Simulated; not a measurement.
# CO2 with a defect (N on a C site): a single-point run

The task is a single point on CO2 with a defect (N on a C site) that gives the gradients at the nuclei.

Program: an electronic-structure code. Level of theory: DFT, PBE, plane-wave PAW, default files, scalar-relativistic. These are calculated values, not measurements.

## 1. The system as given

It takes space group P1 (No. 1, triclinic). Conventional cell: a = 6.735 Å, b = 6.735 Å, c = 11.622 Å, α = 100.44°, β = 100.44°, γ = 111.99°. N (site symmetry 1) has 2 O at 1.17 to 1.18 Å as nearest neighbours. C (site symmetry 1) is surrounded by 2 O at 1.17 to 1.18 Å. Only part of the 24 independent sites is listed.

The input asks for a charge of +1 e on the cell.

Coordinates:

```
N C O
1.0
     0.00000    3.76682    5.58326
    10.99467    0.00000    5.58326
    10.99467    3.76682    0.00000
N C O
1 7 16
Direct
  0.83790 0.26438 0.39938
  0.33790 0.76438 0.89938
  0.51438 0.08790 0.24834
  0.01438 0.58790 0.74834
  0.25166 0.35062 0.48562
  0.75166 0.85062 0.98562
  0.10062 0.00166 0.16210
  0.60062 0.50166 0.66210
  0.90546 0.14317 0.42225
  0.40546 0.64317 0.92226
  0.39317 0.15546 0.27912
  0.89317 0.65546 0.77912
  0.22088 0.32775 0.60683
  0.72088 0.82774 0.10683
  0.07774 0.97088 0.09454
  0.57774 0.47088 0.59454
  0.77065 0.38645 0.37610
  0.27065 0.88645 0.87610
  0.63645 0.02065 0.21680
  0.13645 0.52065 0.71680
  0.28320 0.37390 0.36355
  0.78320 0.87390 0.86355
  0.12390 0.03320 0.22935
  0.62390 0.53320 0.72935
```

## 2. The run

Input file input.yaml:

```yaml
crystal:
  lattice:
    - [0.0, 3.766817, 5.583264]
    - [10.994667, 0.0, 5.583264]
    - [10.994667, 3.766817, 0.0]
  atoms:
    - { symbol: "N", position: [0.8378995, 0.2643775, 0.3993825] }
    - { symbol: C, position: [0.3378995, 0.7643775, 0.8993825] }
    - { symbol: C, position: [0.5143775, 0.0878995, 0.2483405] }
    - { symbol: C, position: [0.0143775, 0.5878995, 0.7483405] }
    - { symbol: C, position: [0.2516595, 0.3506175, 0.4856225] }
    - { symbol: C, position: [0.7516595, 0.8506175, 0.9856225] }
    - { symbol: C, position: [0.1006175, 0.0016595, 0.1621005] }
    - { symbol: C, position: [0.6006175, 0.5016595, 0.6621005] }
    - { symbol: O, position: [0.905456, 0.143166, 0.422255] }
    - { symbol: O, position: [0.405456, 0.643166, 0.922255] }
    - { symbol: O, position: [0.393166, 0.155456, 0.279123] }
    - { symbol: O, position: [0.893166, 0.655456, 0.779123] }
    - { symbol: O, position: [0.220877, 0.327745, 0.606834] }
    - { symbol: O, position: [0.720877, 0.827745, 0.106834] }
    - { symbol: O, position: [0.077745, 0.970877, 0.094544] }
    - { symbol: O, position: [0.577745, 0.470877, 0.594544] }
    - { symbol: O, position: [0.770646, 0.386454, 0.376096] }
    - { symbol: O, position: [0.270646, 0.886454, 0.876096] }
    - { symbol: O, position: [0.636454, 0.020646, 0.216804] }
    - { symbol: O, position: [0.136454, 0.520646, 0.716804] }
    - { symbol: O, position: [0.283196, 0.373904, 0.363546] }
    - { symbol: O, position: [0.783196, 0.873904, 0.863546] }
    - { symbol: O, position: [0.123904, 0.033196, 0.229354] }
    - { symbol: O, position: [0.623904, 0.533196, 0.729354] }
total_charge: 1
kpoints:
  mp_grid: { grid: [3, 3, 3] }
scf:
  occupations: { method: fermi_dirac, width: 0.01 }
  max_iter: 100
hamiltonian:
  xc: pbe
  pseudopotentials: { kind: paw }
output:
  forces: true
  stress: true
  populations: true
  efg:
    quadrupole_moments_barn: { "N": 0.02044, O: -0.02558 }
    contact_densities: true
basis:
  ecutrho_ratio: 1
```

On the command line:

```
$ dft run input.yaml --threads 1 --pin off --max-ram 3072MiB --backend cpu --events-out ev --progress --plain --runs-dir out
```

**Question.** How will this run end, and is anything wrong with its input?

The run converged and reported no error, with warnings (cutoff below recommended). It gives a largest force of 4.7 eV/Å, which is large; a structure far from rest gives such values too, whatever the setting.

Look at the input: basis.ecutrho_ratio is 1. The grid or cutoff for the density and potential is too coarse for the wavefunction basis: a density holds Fourier components up to twice the waves' wavevector.

To check: delete basis.ecutrho_ratio (the default then holds).

Of two timed runs behind this (inputs of 24 atoms), the shorter took 2.2 min of wall time and the longer 2.3 min, on one thread of Arm Neoverse V1. The hosts were shared, and the program was a development build.
